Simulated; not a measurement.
Runs of the program on PIr2. It takes space group Fm-3m (No. 225, cubic). Conventional cell: a = 5.535 Å, b = 5.535 Å, c = 5.535 Å, α = 90.00°, β = 90.00°, γ = 90.00°. Around Ir (site symmetry -43m) lie 4 P at 2.40 Å. Around P (site symmetry m-3m) lie 8 Ir at 2.40 Å.

```tsv
task	level	spin	U	k mesh	smearing	atoms under strain	hubbard projectors	double counting	gap on the mesh (eV)	pressure (GPa)
single point	RPBE	SOC, no magnetisation	-	6 × 6 × 6	fermi-dirac 0.05 eV	-	-	-	none	(a)
elastic constants	PBEsol	off	-	6 × 6 × 6	fermi-dirac 0.05 eV	clamped	-	-	none	-0.1
single point	PBEsol	off	-	8 × 8 × 8	gaussian 0.05 eV	-	-	-	none	-0.3
single point	revPBE+U	off	Ir d U = 4.3 eV	8 × 8 × 8	gaussian 0.05 eV	-	ortho-atomic (the default)	fll (the default)	none	8.8
phonons	PBEsol	off	-	6 × 6 × 6	fermi-dirac 0.05 eV	-	-	-	none	-
```

Alike in all rows: potentials or basis built-in PAW; cell as given; cutoff (eV) 420.

Fill in the values left out.

(a) 11.9.

Caveats: the PAW data sets come from PBE, with cores solved anew for the run's functional, which leaves a small shift of forces and pressure; elastic constants of metals need much finer meshes, so these are rough (some runs); U without spin polarisation on a metal has little footing (some runs); the U is typed as a test and isn't derived for this compound (some runs).

A k mesh can miss the band edges, and rows without SOC leave out spin-orbit coupling on Ir.

A gap of «none» marks a metal or a gap under the smearing width.

Runs at the PBE level aren't shown here.

Wall times: PBEsol single point (3 atoms), 0.7 s; revPBE+U single point (3 atoms), 1.4 s; RPBE single point with spin-orbit coupling (3 atoms), 2.8 s; PBEsol elastic-constant run (3 atoms), 3.6 s; PBEsol phonon run, 3.8 s. They ran on 2 threads of Intel Xeon Platinum 8488C (Sapphire Rapids). Each time covers all that its run computed. The hosts were shared with other jobs. The program was a development build.
